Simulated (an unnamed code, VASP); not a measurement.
**BN in VASP and in the unnamed code**

```
B N
1.0
     2.49824    0.00000    0.00000
    -1.24912    2.16354    0.00000
     0.00000    0.00000    6.63570
B N
2 2
Direct
  0.33333 0.66667 0.25000
  0.66667 0.33333 0.75000
  0.33333 0.66667 0.75000
  0.66667 0.33333 0.25000
```

Alike in both runs: task relaxation of shape and atoms at fixed volume; functional PBE; dispersion D3(BJ); k mesh 12 × 12 × 4; occupations gaussian, width 0.05 eV; no spin polarisation.

```csv
,VASP,unnamed code
version,VASP 6.6.1,unnamed code
potentials or method,"VASP PAW PBE potentials, release 64 (B, N)","scalar-relativistic, plane waves, PAW"
plane-wave cutoff (eV),600,420
valence electrons in the cell,16,16
```

```csv
,VASP,unnamed code,unnamed code less VASP
"gap on the k mesh at the Fermi level, each at its own relaxed structure (eV)",4.26,4.27,+0.012
relaxed volume (Å³/atom),8.97,8.97,0.000
relaxed cell length with the largest relative difference (Å),6.589,6.595,+0.0055
```

A k mesh can miss the band edges. As with any semilocal functional, this PBE gap is likely too small.

How long it took:

|  | VASP | unnamed code |
| --- | --- | --- |
| wall time | not given | 13 s |
| run on | 1 core | 4 threads |
| processor | AMD EPYC 9R45 (Zen 5) | Intel Xeon at 2.5 GHz (Skylake/Cascade Lake) |
| launch command | `mpirun -np 1 vasp_std > vasp.out` | `dft run input.yaml --threads 4 --pin off --max-ram 10240MiB --backend cpu --events-out ev --progress --plain --runs-dir out` |

Each time is that of a single run on a host shared with other jobs, which can slow it. The unnamed code's time covers its whole relaxation, of 4 steps. The unnamed code was a development build.
